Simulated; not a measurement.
**AlGaP₂: a line through a two-coordinate scan**

How does the energy of AlGaP2 (P-4m2, No. 115; 4 atoms in the cell) vary with shift of P3 along [0 0 1], at volume per atom at fixed shape = 20.89 Å³?

Method: DFT LDA, scalar-relativistic, plane waves, PAW.

16 further runs of the same task are left out: 16 set aside as unsound or not needed.

## Step 1: Starting point

Symmetry: P-4m2, No. 115, tetragonal system. The conventional cell has a = 3.829 Å, b = 3.829 Å, c = 5.410 Å, α = 90.00°, β = 90.00°, γ = 90.00°. Al (site symmetry -4m2) is surrounded by 4 P at 2.35 Å. Ga (site symmetry -4m2) is surrounded by 4 P at 2.34 Å. Around P (site symmetry 2mm) lie 2 Ga at 2.34 Å and 2 Al at 2.35 Å.

Coordinates:

```cif
data_structure
_symmetry_space_group_name_H-M 'P-4m2'
_symmetry_Int_Tables_number 115
_cell_length_a 3.8290
_cell_length_b 3.8290
_cell_length_c 5.4104
_cell_angle_alpha 90.000
_cell_angle_beta 90.000
_cell_angle_gamma 90.000
_cell_volume 79.33
loop_
_atom_site_label
_atom_site_type_symbol
_atom_site_symmetry_multiplicity
_atom_site_Wyckoff_symbol
_atom_site_fract_x
_atom_site_fract_y
_atom_site_fract_z
_atom_site_occupancy
Al1 Al 1 c 0.50000 0.50000 0.50000 1
Ga1 Ga 1 a 0.00000 0.00000 0.00000 1
P1 P 2 g 0.00000 0.50000 0.24923 1
```

It goes back to an entry of the Materials Project, which need not be the stable form.

It is the result of an earlier relaxation at this level (volume 19.83 Å³/atom; gap on the mesh: 1.42 eV).

## Step 2: What is varied

Atoms count from 1 in the order of the input.

The energy is mapped over a free internal coordinate and the cell.

First coordinate, shift of P3 along [0 0 1], its symmetry partners moved as symmetry demands (measured in the relaxed cell): 7 values from −0.15 Å. Second coordinate, volume per atom at fixed shape: 7 values from 18.25 to 21.42 Å³.

Nothing else is relaxed (all other coordinates fixed). Energies count from the relaxed crystal. Points are written as (first, second).

## Step 3: Grid point (−0.15 Å, 20.89 Å³)

File input.yaml:

```yaml
crystal:
  lattice:
    - [3.8959367725, 0.0, 0.0]
    - [0.0, 3.8959367725, 0.0]
    - [0.0, 0.0, 5.5049558608]
  atoms:
    - { symbol: Al, position: [0.5, 0.5, 0.5] }
    - { symbol: Ga, position: [0.0, 0.0, 0.0] }
    - { symbol: P, position: [0.0, 0.5, 0.2215016043] }
    - { symbol: P, position: [0.5, 0.0, 0.7784983957] }
basis:
  ecutwfc: 420
kpoints:
  mp_grid: { grid: [8, 8, 6] }
hamiltonian:
  xc: lda
  pseudopotentials: { kind: paw, paw: { folder: soft_1 } }
scf:
  occupations: { method: gaussian, width: 0.05 }
output:
  forces: true
  stress: true
  eigenvalues: true
```

On the command line:

```bash
dft run input.yaml --threads 1 --pin off --max-ram 2048MiB --backend cpu --events-out ev --progress --plain --runs-dir out
```

The program printed (excerpt; [...] marks lines left out):

```text
Warning: <dir> the record states the generating functional pbe (its physics header spells it `PBE`), which answers neither for hamiltonian.xc's functional nor for the lda family's — results may be inconsistent (PPs are generated against a specific XC)
[...]
Warning: RAYON_NUM_THREADS=1 ignored (pool sized by the plan → 1); use --threads N
[...]
Pseudopotentials: kind: paw
Pseudopotential: Al, paw, valence charge 3, recommended cutoff 420 eV (normal), <dir>
Pseudopotential: Ga, paw, valence charge 13, recommended cutoff 420 eV (normal), <dir>
Pseudopotential: P, paw, valence charge 5, recommended cutoff 420 eV (normal), <dir>
Functional definition: SPW92
[...]
Crystal: 4 atoms, lattice volume = 83.556 Å³
Basis set: ecut = 420 eV, 1659 PW (Γ)
Bands: 17, of which v1, the nominal top of the filled ones, is band 13 counted from 1 (12 counted from 0)
Symmetry: 8 space group operations
Space group: P-4m2 (ITA 115), of the structure as read, at distance tolerance 4.4e-5 Å
k-points: 60 of 384 (time reversal used)
[...]
SCF iter   1: F=—  HF=-5673.960614 eV  |F-HF|=—  |Δ(HF+E_count)|=         —  Δρ=4.37e-2  dr2=1.70e0  ethr=3.10e-3  ⟨swp⟩=7.2  Hψ=6542  notcnv=0
[...]
SCF iter   8: F=-5673.426610 eV  HF=-5673.426610 eV  |F-HF|=3.77e-8  |Δ(HF+E_count)|=   1.11e-7  Δρ=8.06e-6  dr2=4.03e-8  ethr=3.85e-10  ⟨swp⟩=7.7  Hψ=5574  notcnv=0
[...]
SCF converged after 8 iterations
Free energy (F): -5673.426610 eV
[...]
E sigma→0 (E₀):  -5673.426610 eV
Fermi energy:    6.366687 eV
[...]
--- Forces (eV/Å), atoms counted from 1 ---
  atom   1  Al     0.00000000     0.00000000     0.00000000
  atom   2  Ga    -0.00000000     0.00000000     0.00000000
  atom   3  P      0.00000000     0.00000000     2.02325082
  atom   4  P      0.00000000     0.00000000    -2.02325082
[...]
--- Stress (GPa, compression-positive) ---
       -3.028681       0.000000      -0.000000
        0.000000      -3.028681       0.000000
       -0.000000       0.000000      -3.974003
  P = ⅓ Tr σ = -3.3438 GPa (-33.438 kbar)
--- Band table (eV; the first three rows and the last of 60) ---
  k-point 0: bands = ["-9.1062", "-8.9952", "-8.9952", "-8.9472", "-8.8921", "-6.4513", "-3.6211", "-0.2915", "3.0712", "3.0712", "5.5588", "5.6510", "5.6510", "7.0812", "7.1438", "7.9791", "9.6774"]
[...]
```

Run time: 19 s. Hardware: 1 thread of Arm Neoverse N1, shared host; peak memory 0.37 GiB.

That is 92 meV/atom from the zero.

## Step 4: The run at (−0.10 Å, 20.89 Å³)

Changes to input.yaml since step 3:

```diff
@@ -8,4 +8,4 @@
     - { symbol: Ga, position: [0.0, 0.0, 0.0] }
-    - { symbol: P, position: [0.0, 0.5, 0.2215016043] }
-    - { symbol: P, position: [0.5, 0.0, 0.7784983957] }
+    - { symbol: P, position: [0.0, 0.5, 0.2307430212] }
+    - { symbol: P, position: [0.5, 0.0, 0.7692569788] }
 basis:
```

On the command line:

```bash
dft run input.yaml --threads 1 --pin off --max-ram 2048MiB --backend cpu --events-out ev --progress --plain --runs-dir out
```

The program printed (excerpt; [...] marks lines left out):

```text
Warning: <dir> the record states the generating functional pbe (its physics header spells it `PBE`), which answers neither for hamiltonian.xc's functional nor for the lda family's — results may be inconsistent (PPs are generated against a specific XC)
[...]
Warning: RAYON_NUM_THREADS=1 ignored (pool sized by the plan → 1); use --threads N
[...]
Pseudopotentials: kind: paw
Pseudopotential: Al, paw, valence charge 3, recommended cutoff 420 eV (normal), <dir>
Pseudopotential: Ga, paw, valence charge 13, recommended cutoff 420 eV (normal), <dir>
Pseudopotential: P, paw, valence charge 5, recommended cutoff 420 eV (normal), <dir>
Functional definition: SPW92
[...]
Crystal: 4 atoms, lattice volume = 83.556 Å³
Basis set: ecut = 420 eV, 1659 PW (Γ)
Bands: 17, of which v1, the nominal top of the filled ones, is band 13 counted from 1 (12 counted from 0)
Symmetry: 8 space group operations
Space group: P-4m2 (ITA 115), of the structure as read, at distance tolerance 4.4e-5 Å
k-points: 60 of 384 (time reversal used)
[...]
SCF iter   1: F=—  HF=-5674.127605 eV  |F-HF|=—  |Δ(HF+E_count)|=         —  Δρ=4.38e-2  dr2=1.66e0  ethr=3.10e-3  ⟨swp⟩=7.1  Hψ=6463  notcnv=0
[...]
SCF iter   8: F=-5673.598601 eV  HF=-5673.598601 eV  |F-HF|=5.69e-8  |Δ(HF+E_count)|=   1.22e-7  Δρ=7.61e-6  dr2=7.01e-8  ethr=3.85e-10  ⟨swp⟩=8.1  Hψ=5669  notcnv=0
[...]
SCF converged after 8 iterations
Free energy (F): -5673.598601 eV
[...]
E sigma→0 (E₀):  -5673.598601 eV
Fermi energy:    6.312909 eV
[...]
--- Forces (eV/Å), atoms counted from 1 ---
  atom   1  Al    -0.00000000     0.00000000     0.00000000
  atom   2  Ga    -0.00000000     0.00000000     0.00000000
  atom   3  P      0.00000000     0.00000000     1.35603366
  atom   4  P      0.00000000     0.00000000    -1.35603366
[...]
--- Stress (GPa, compression-positive) ---
       -3.757778       0.000000      -0.000000
        0.000000      -3.757778       0.000000
       -0.000000       0.000000      -3.998118
  P = ⅓ Tr σ = -3.8379 GPa (-38.379 kbar)
--- Band table (eV; the first three rows and the last of 60) ---
  k-point 0: bands = ["-9.0507", "-8.9535", "-8.9535", "-8.9056", "-8.8596", "-6.3931", "-3.6694", "-0.3567", "3.1340", "3.1340", "5.5854", "5.5923", "5.5923", "7.0323", "7.1580", "8.0076", "9.6509"]
[...]
```

Wall time 18 s (1 thread of Arm Neoverse N1, shared host); peak memory 0.37 GiB.

That is 49 meV/atom from the zero.

## Step 5: Grid point (0.00 Å, 20.89 Å³)

Changes to input.yaml since step 4:

```diff
@@ -8,4 +8,4 @@
     - { symbol: Ga, position: [0.0, 0.0, 0.0] }
-    - { symbol: P, position: [0.0, 0.5, 0.2307430212] }
-    - { symbol: P, position: [0.5, 0.0, 0.7692569788] }
+    - { symbol: P, position: [0.0, 0.5, 0.2492258551] }
+    - { symbol: P, position: [0.5, 0.0, 0.7507741449] }
 basis:
```

On the command line:

```bash
dft run input.yaml --threads 1 --pin off --max-ram 2048MiB --backend cpu --events-out ev --progress --plain --runs-dir out
```

The program printed (excerpt; [...] marks lines left out):

```text
Warning: <dir> the record states the generating functional pbe (its physics header spells it `PBE`), which answers neither for hamiltonian.xc's functional nor for the lda family's — results may be inconsistent (PPs are generated against a specific XC)
[...]
Warning: RAYON_NUM_THREADS=1 ignored (pool sized by the plan → 1); use --threads N
[...]
Pseudopotentials: kind: paw
Pseudopotential: Al, paw, valence charge 3, recommended cutoff 420 eV (normal), <dir>
Pseudopotential: Ga, paw, valence charge 13, recommended cutoff 420 eV (normal), <dir>
Pseudopotential: P, paw, valence charge 5, recommended cutoff 420 eV (normal), <dir>
Functional definition: SPW92
[...]
Crystal: 4 atoms, lattice volume = 83.556 Å³
Basis set: ecut = 420 eV, 1659 PW (Γ)
Bands: 17, of which v1, the nominal top of the filled ones, is band 13 counted from 1 (12 counted from 0)
Symmetry: 8 space group operations
Space group: P-4m2 (ITA 115), of the structure as read, at distance tolerance 4.4e-5 Å
k-points: 60 of 384 (time reversal used)
[...]
SCF iter   1: F=—  HF=-5674.270769 eV  |F-HF|=—  |Δ(HF+E_count)|=         —  Δρ=4.42e-2  dr2=1.62e0  ethr=3.10e-3  ⟨swp⟩=7.2  Hψ=6549  notcnv=0
[...]
SCF iter   8: F=-5673.737965 eV  HF=-5673.737965 eV  |F-HF|=8.60e-9  |Δ(HF+E_count)|=   1.13e-8  Δρ=5.44e-6  dr2=1.89e-8  ethr=3.85e-10  ⟨swp⟩=7.5  Hψ=5509  notcnv=0
[...]
SCF converged after 8 iterations
Free energy (F): -5673.737965 eV
[...]
E sigma→0 (E₀):  -5673.737965 eV
Fermi energy:    6.271925 eV
[...]
--- Forces (eV/Å), atoms counted from 1 ---
  atom   1  Al    -0.00000000     0.00000000     0.00000000
  atom   2  Ga    -0.00000000     0.00000000     0.00000000
  atom   3  P      0.00000000     0.00000000     0.01510882
  atom   4  P      0.00000000     0.00000000    -0.01510882
[...]
--- Stress (GPa, compression-positive) ---
       -4.160873       0.000000      -0.000000
        0.000000      -4.160873       0.000000
       -0.000000       0.000000      -4.157461
  P = ⅓ Tr σ = -4.1597 GPa (-41.597 kbar)
--- Band table (eV; the first three rows and the last of 60) ---
  k-point 0: bands = ["-8.9716", "-8.8938", "-8.8938", "-8.8497", "-8.8211", "-6.3183", "-3.7352", "-0.4546", "3.1845", "3.1845", "5.4813", "5.5194", "5.5194", "7.0969", "7.1560", "8.0318", "9.6301"]
[...]
```

It took 18 s on 1 thread of Arm Neoverse N1, shared host; peak memory 0.37 GiB.

On the map this point reads 14 meV/atom.

## Step 6: The run at (0.05 Å, 20.89 Å³)

Changes to input.yaml since step 5:

```diff
@@ -8,4 +8,4 @@
     - { symbol: Ga, position: [0.0, 0.0, 0.0] }
-    - { symbol: P, position: [0.0, 0.5, 0.2492258551] }
-    - { symbol: P, position: [0.5, 0.0, 0.7507741449] }
+    - { symbol: P, position: [0.0, 0.5, 0.258467272] }
+    - { symbol: P, position: [0.5, 0.0, 0.741532728] }
 basis:
@@ -23 +23,5 @@
   eigenvalues: true
+  write_density: true
+  write_potential: true
+  elf: true
+  volumetric_format: npy
```

On the command line:

```bash
dft run input.yaml --threads 1 --pin off --max-ram 2048MiB --backend cpu --events-out ev --progress --plain --runs-dir out
```

The program printed (excerpt; [...] marks lines left out):

```text
Warning: <dir> the record states the generating functional pbe (its physics header spells it `PBE`), which answers neither for hamiltonian.xc's functional nor for the lda family's — results may be inconsistent (PPs are generated against a specific XC)
[...]
Warning: RAYON_NUM_THREADS=1 ignored (pool sized by the plan → 1); use --threads N
[...]
Pseudopotentials: kind: paw
Pseudopotential: Al, paw, valence charge 3, recommended cutoff 420 eV (normal), <dir>
Pseudopotential: Ga, paw, valence charge 13, recommended cutoff 420 eV (normal), <dir>
Pseudopotential: P, paw, valence charge 5, recommended cutoff 420 eV (normal), <dir>
Functional definition: SPW92
[...]
Crystal: 4 atoms, lattice volume = 83.556 Å³
Basis set: ecut = 420 eV, 1659 PW (Γ)
Bands: 17, of which v1, the nominal top of the filled ones, is band 13 counted from 1 (12 counted from 0)
Symmetry: 8 space group operations
Space group: P-4m2 (ITA 115), of the structure as read, at distance tolerance 4.4e-5 Å
k-points: 60 of 384 (time reversal used)
[...]
SCF iter   1: F=—  HF=-5674.248310 eV  |F-HF|=—  |Δ(HF+E_count)|=         —  Δρ=4.45e-2  dr2=1.63e0  ethr=3.10e-3  ⟨swp⟩=7.2  Hψ=6511  notcnv=0
[...]
SCF iter   8: F=-5673.705810 eV  HF=-5673.705810 eV  |F-HF|=1.76e-8  |Δ(HF+E_count)|=   4.03e-8  Δρ=7.83e-6  dr2=2.70e-8  ethr=3.85e-10  ⟨swp⟩=12.3  Hψ=8734  notcnv=0
[...]
SCF converged after 8 iterations
Free energy (F): -5673.705810 eV
[...]
E sigma→0 (E₀):  -5673.705810 eV
Fermi energy:    6.177008 eV
[...]
--- Forces (eV/Å), atoms counted from 1 ---
  atom   1  Al    -0.00000000     0.00000000     0.00000000
  atom   2  Ga    -0.00000000     0.00000000     0.00000000
  atom   3  P      0.00000000     0.00000000    -0.64512060
  atom   4  P      0.00000000     0.00000000     0.64512060
[...]
--- Stress (GPa, compression-positive) ---
       -3.843195       0.000000      -0.000000
        0.000000      -3.843195       0.000000
       -0.000000       0.000000      -4.276663
  P = ⅓ Tr σ = -3.9877 GPa (-39.877 kbar)
--- Band table (eV; the first three rows and the last of 60) ---
  k-point 0: bands = ["-8.9476", "-8.8760", "-8.8760", "-8.8349", "-8.8145", "-6.3032", "-3.7526", "-0.4863", "3.1711", "3.1711", "5.3685", "5.5073", "5.5073", "7.1396", "7.1934", "8.0291", "9.6239"]
[...]
```

Run time: 25 s. Hardware: 1 thread of Arm Neoverse N1, shared host; peak memory 0.37 GiB.

Density in a lattice plane of the grid's cell (edges 3.90 and 5.50 Å, at 0.000 of the third edge), which holds Ga and P.

Ten even steps from ' ' (0.01 e/Å³) to '@' (50.88 e/Å³):
```
==::                          ::
                                
                                
                                
                                
                                
                                
                                
                                
                                
                                
                                
                                
                                
                                
                                
                                
                                
==::                          ::
@@++..                      ..++
```
Columns run along the first of these edges and rows up along the second, over one cell in 16 and 20 even steps from the bottom left corner. Atoms in the plane (fractional): Ga at (0.00, 0.00), P at (0.50, 0.74).

ELF in the same plane.

Ten even steps from ' ' (0.01) to '@' (0.90):
```
    ..::==**%%%%##%%%%**==::..  
....::--**@@@@@@%%@@@@@@**--::..
::::--**@@@@@@##**##@@@@@@**--::
::--++##@@@@##::  ::##@@@@##++--
::--++##@@%%--      --%%@@##++--
..::==**%%##--      --##%%**==::
  ..::++####**++==++**####++::..
    ..--++##%%%%%%%%%%##++--..  
      ::==**##%%%%%%##**==::    
        ..--++**##**++--..      
          ..::--==--::..        
              ......            
                                
......                      ....
::::::..                  ..::::
::::::::..              ..::::::
::::::::::..          ..::::::::
....::::::::....  ....::::::::..
    ..::::----::::::----::::..  
==    ::--==++++++++++==--::    
```
Columns run along the first of these edges and rows up along the second, over one cell in 16 and 20 even steps from the bottom left corner. Atoms in the plane (fractional): Ga at (0.00, 0.00), P at (0.50, 0.74).

Both are smooth fields of the valence electrons: close to the nuclei they are not physical.

The highest ELF values outside the cores: 0.95 on the Al–P line, 1.1 Å from Al; 0.90 on the P–Ga line, 0.9 Å from P.

That is 22 meV/atom from the zero.

## Step 7: The run at (0.15 Å, 20.89 Å³)

Changes to input.yaml since step 6:

```diff
@@ -8,4 +8,4 @@
     - { symbol: Ga, position: [0.0, 0.0, 0.0] }
-    - { symbol: P, position: [0.0, 0.5, 0.258467272] }
-    - { symbol: P, position: [0.5, 0.0, 0.741532728] }
+    - { symbol: P, position: [0.0, 0.5, 0.2769501059] }
+    - { symbol: P, position: [0.5, 0.0, 0.7230498941] }
 basis:
@@ -23,5 +23 @@
   eigenvalues: true
-  write_density: true
-  write_potential: true
-  elf: true
-  volumetric_format: npy
```

On the command line:

```bash
dft run input.yaml --threads 1 --pin off --max-ram 2048MiB --backend cpu --events-out ev --progress --plain --runs-dir out
```

The program printed (excerpt; [...] marks lines left out):

```text
Warning: <dir> the record states the generating functional pbe (its physics header spells it `PBE`), which answers neither for hamiltonian.xc's functional nor for the lda family's — results may be inconsistent (PPs are generated against a specific XC)
[...]
Warning: RAYON_NUM_THREADS=1 ignored (pool sized by the plan → 1); use --threads N
[...]
Pseudopotentials: kind: paw
Pseudopotential: Al, paw, valence charge 3, recommended cutoff 420 eV (normal), <dir>
Pseudopotential: Ga, paw, valence charge 13, recommended cutoff 420 eV (normal), <dir>
Pseudopotential: P, paw, valence charge 5, recommended cutoff 420 eV (normal), <dir>
Functional definition: SPW92
[...]
Crystal: 4 atoms, lattice volume = 83.556 Å³
Basis set: ecut = 420 eV, 1659 PW (Γ)
Bands: 17, of which v1, the nominal top of the filled ones, is band 13 counted from 1 (12 counted from 0)
Symmetry: 8 space group operations
Space group: P-4m2 (ITA 115), of the structure as read, at distance tolerance 4.4e-5 Å
k-points: 60 of 384 (time reversal used)
[...]
SCF iter   1: F=—  HF=-5674.023055 eV  |F-HF|=—  |Δ(HF+E_count)|=         —  Δρ=4.52e-2  dr2=1.70e0  ethr=3.10e-3  ⟨swp⟩=7.1  Hψ=6514  notcnv=0
[...]
SCF iter   8: F=-5673.444174 eV  HF=-5673.444174 eV  |F-HF|=1.91e-9  |Δ(HF+E_count)|=   3.43e-8  Δρ=5.73e-6  dr2=1.23e-8  ethr=3.85e-10  ⟨swp⟩=7.3  Hψ=5561  notcnv=0
[...]
SCF converged after 8 iterations
Free energy (F): -5673.444174 eV
[...]
E sigma→0 (E₀):  -5673.444174 eV
Fermi energy:    5.949190 eV
[...]
--- Forces (eV/Å), atoms counted from 1 ---
  atom   1  Al     0.00000000     0.00000000     0.00000000
  atom   2  Ga    -0.00000000     0.00000000     0.00000000
  atom   3  P      0.00000000     0.00000000    -1.91121001
  atom   4  P      0.00000000     0.00000000     1.91121001
[...]
--- Stress (GPa, compression-positive) ---
       -2.200827       0.000000      -0.000000
        0.000000      -2.200827       0.000000
       -0.000000       0.000000      -4.575377
  P = ⅓ Tr σ = -2.9923 GPa (-29.923 kbar)
--- Band table (eV; the first three rows and the last of 60) ---
  k-point 0: bands = ["-8.9255", "-8.8609", "-8.8609", "-8.8267", "-8.8217", "-6.3180", "-3.7557", "-0.5146", "3.0723", "3.0723", "5.0760", "5.5310", "5.5310", "7.0773", "7.4624", "7.9998", "9.6260"]
[...]
```

Run time: 21 s. Hardware: 1 thread of Arm Neoverse N1, shared host; peak memory 0.37 GiB.

That is 88 meV/atom from the zero.

## Step 8: Results

```
shift of P3 along [0 0 1], its symmetry partners moved as symmetry demands (measured in the relaxed cell) (Å)  step  energy (meV/atom)  slope (meV/atom per Å)  pressure (GPa)  band gap on the k-mesh (eV)  largest force on an atom (eV/Å)
                                                                                                        −0.15     3                 92                   −1029           −3.34                         1.43                             2.02
                                                                                                        −0.10     4                 49                    −690           −3.84                         1.44                             1.36
                                                                                                        −0.05     –                 23                    −348           −4.11                         1.48                             0.68
                                                                                                         0.00     5                 14                      −8           −4.16                         1.50                             0.01
                                                                                                         0.05     6                 22                     328           −3.99                         1.34                             0.65
                                                                                                         0.10     –                 47                     656           −3.60                         1.09                             1.29
                                                                                                         0.15     7                 88                     972           −2.99                         0.83                             1.91
```

Energies count from the relaxed crystal. Rows without a step come from runs not printed here or follow by symmetry. Slopes come from the forces (and the stress, where the cell changes), not from differences of energies.

In words: Along the line the energy is lowest at 0.00 Å, 14 meV/atom from the zero. A fit to energies and slopes at the lowest point and its two neighbours puts the minimum at 0.001 Å, with a curvature of about 6800 meV/atom per Å². The highest point computed, at −0.15 Å, lies 78 meV/atom above the lowest. This is one cut through a surface in two coordinates; the map's lowest point lies off it.

These are semilocal Kohn-Sham gaps, which aren't the measured quantity. Such gaps usually fall short of the measured ones.
